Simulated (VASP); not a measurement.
The system is TlF.

```
CELL_PARAMETERS angstrom
0.00000 2.74750 3.04000
2.59000 0.00000 3.04000
2.59000 2.74750 0.00000
ATOMIC_POSITIONS crystal
Tl 0.00000 0.00000 0.00000
F 0.50000 0.50000 0.50000
```

```yaml
Program: VASP 6.6.1
Task: relaxation of cell and atoms
Functional: BLYP
Dispersion: D3
Potentials_or_basis: VASP PAW PBE potentials, release 64 (Tl_d, F)
Cutoff: 600 eV
k_mesh: 8 × 8 × 8
Occupations: fermi-dirac, width 0.05 eV
Spin: no spin polarisation
```

At the start: pressure 5.2 GPa; volume 21.63 Å³/atom.

Question: How do energy, volume and symmetry change on relaxing?

Answer: Over 14 steps the energy falls by 191.0 meV/atom and the volume is 27.88 Å³/atom (+28.9 %); space group Fmmm (No. 69, to 0.05 Å).

Step by step:
```tsv
step	energy change (eV)	largest force (eV/Å)	pressure (GPa)	volume (Å³)
1	0.0000	0.0000	5.18	43.27
2	-0.1824	0.0000	3.02	47.76
3	-0.2072	0.0000	1.34	49.64
4	-0.3443	0.0000	5.19	53.51
5	-0.3020	0.0000	-3.16	61.72
6	-0.3630	0.0000	-1.84	58.22
7	-0.3788	0.0000	0.73	55.34
8	-0.3797	0.0000	-0.31	56.11
9	-0.3800	0.0000	-0.02	55.83
10	-0.3808	0.0000	-0.06	55.85
11	-0.3818	0.0000	-0.19	55.91
12	-0.3818	0.0000	-0.19	55.92
13	-0.3813	0.0000	0.48	55.34
14	-0.3819	0.0000	-0.01	55.76
```

Final structure:
```xyz
2
Lattice="0.0000 3.0344 3.0759 2.9870 0.0000 3.0759 2.9870 3.0344 0.0000" Properties=species:S:1:pos:R:3 pbc="T T T"
Tl    0.0000    0.0000    0.0000
F     2.9870    3.0344    3.0759
```

Caveat: the volume moved by over 15 % at a fixed basis, so the end points are rough; the PAW data sets were made with another functional, which shifts forces and pressure a little.

Run time: the BLYP+D3 cell relaxation behind this (2 atoms in its input) needed 5 min on one MPI rank of Intel Xeon 6975P-C (Granite Rapids). Command: `mpirun -np 1 vasp_std > vasp.out`. The host was shared, so the time is rough.
